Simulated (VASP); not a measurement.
A run of VASP 6.6.1 is set up as follows.

INCAR

```
SYSTEM = LiTaO3
PREC     = Accurate       ! precision mode
ENCUT    = 600            ! plane-wave cutoff, eV
EDIFF    = 1E-6           ! SCF threshold, eV
ISMEAR   = 0              ! smearing method
SIGMA    = 0.03           ! smearing width, eV
LREAL    = .False.        ! projectors in reciprocal space
LASPH    = .True.         ! aspherical terms in the spheres
NELM     = 80             ! most SCF steps
ALGO     = Normal         ! electronic algorithm
ISIF     = 3              ! what is computed and relaxed
LWAVE    = .False.        ! write WAVECAR
LCHARG   = .False.        ! write CHGCAR
GGA      = PE             ! functional
IBRION   = 2              ! ionic algorithm
NSW      = 90             ! ionic steps
EDIFFG   = -0.01          ! ionic threshold
KPAR     = 4
```

KPOINTS

```
regular mesh
0
Gamma
  6 6 6
  0 0 0
```

The input POSCAR:

```
LiTaO3
1.0
    2.5770000000      1.4878316437      4.5943333333
   -2.5770000000      1.4878316437      4.5943333333
    0.0000000000     -2.9756632874      4.5943333333
Li Ta O
2 2 6
Direct
    0.2808000000      0.2808000000      0.2808000000
    0.7808000000      0.7808000000      0.7808000000
    0.0009000000      0.0009000000      0.0009000000
    0.5009000000      0.5009000000      0.5009000000
    0.1192700000      0.3637000000      0.7264300000
    0.7264300000      0.1192700000      0.3637000000
    0.3637000000      0.7264300000      0.1192700000
    0.2264300000      0.8637000000      0.6192700000
    0.8637000000      0.6192700000      0.2264300000
    0.6192700000      0.2264300000      0.8637000000
```

Potentials or basis: VASP PAW PBE potentials, release 64 (Li_sv, Ta_pv, O).

The run is started by

```sh
$ cat potpaw_PBE.64/Li_sv/POTCAR potpaw_PBE.64/Ta_pv/POTCAR potpaw_PBE.64/O/POTCAR > POTCAR
$ mpirun -np 4 vasp_std > vasp.out
```

Problem. Predict the band gap on the k mesh.

Solution. 3.71 eV, indirect (least direct gap 3.73 eV).

Problem. What does it give for the relaxed cell?

Solution. a = 5.523 Å, b = 5.523 Å, c = 5.523 Å, α = 56.07°, β = 56.07°, γ = 56.07°.

Problem. Estimate the relaxed volume.

Solution. 10.83 Å³/atom.

Forces in eV/Å, atoms in the order of the input:
```
Li   0.000  0.000  0.005
Li   0.000  0.000  0.005
Ta   0.000  0.000  0.005
Ta   0.000  0.000  0.005
O    0.000  0.001 -0.003
O   -0.001 -0.001 -0.003
O    0.001  0.000 -0.003
O   -0.001  0.000 -0.003
O    0.000  0.001 -0.003
O    0.001 -0.001 -0.003
```

Caveat: the cutoff is under 1.25 times the usual one of these potentials, so pressure, stress and relaxed cells hold a basis-set (Pulay) error; spin-orbit coupling is left out, which moves the levels of the heavy elements. A hybrid or GW would open this gap; PBE tends to underestimate it.

Timing: the PBE cell relaxation behind this (10 atoms in its input) took 9.5 min of wall time on 4 MPI ranks of AMD EPYC 7R43 (Zen 3). The host was shared, so the time is rough.
